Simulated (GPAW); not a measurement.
Crystal: Sn.

```
Sn
1.0
    -1.89465    1.89465    1.89465
     1.89465   -1.89465    1.89465
     1.89465    1.89465   -1.89465
Sn
1
Direct
  0.00000 0.00000 0.00000
```

This isn't the form of Sn at room conditions, which is tetragonal (white tin).

| Item | Value |
| --- | --- |
| Program | GPAW 26.7.0 |
| Task | relaxation of cell and atoms |
| Functional | PBEsol |
| Potentials or basis | PAW data sets generated in the run's folder for this functional |
| Cutoff | 600 eV |
| Basis | pw |
| k mesh | 10 × 10 × 10 |
| Occupations | fermi-dirac, width 0.05 eV |
| Spin | no spin polarisation |

At the start: pressure -2.4 GPa; volume 27.20 Å³/atom.

**Question.** Where does the relaxation end?

**Answer.** Over 4 steps the energy falls by 11.0 meV/atom and the volume is 25.85 Å³/atom (-5.0 %); space group Im-3m (No. 229, to 0.05 Å).

Step by step:
| step | energy change (eV) | largest force (eV/Å) | pressure (GPa) | volume (Å³) |
| --- | --- | --- | --- | --- |
| 1 | 0.0000 | 0.0000 | -2.41 | 27.20 |
| 2 | -0.0061 | 0.0000 | -1.66 | 26.73 |
| 3 | -0.0110 | 0.0000 | 0.16 | 25.77 |
| 4 | -0.0110 | 0.0000 | -0.01 | 25.85 |

Final structure:
```
CELL_PARAMETERS angstrom
-1.86271 1.86271 1.86271
1.86271 -1.86271 1.86271
1.86271 1.86271 -1.86271
ATOMIC_POSITIONS crystal
Sn 0.00000 0.00000 0.00000
```

Caveat: the real-space grid changes only in steps as the cell moves.

Time and hardware: the PBEsol cell relaxation behind this took 21 s of wall time on one thread of Intel Xeon 6975P-C (Granite Rapids). The host was shared with other jobs, which can slow a run.
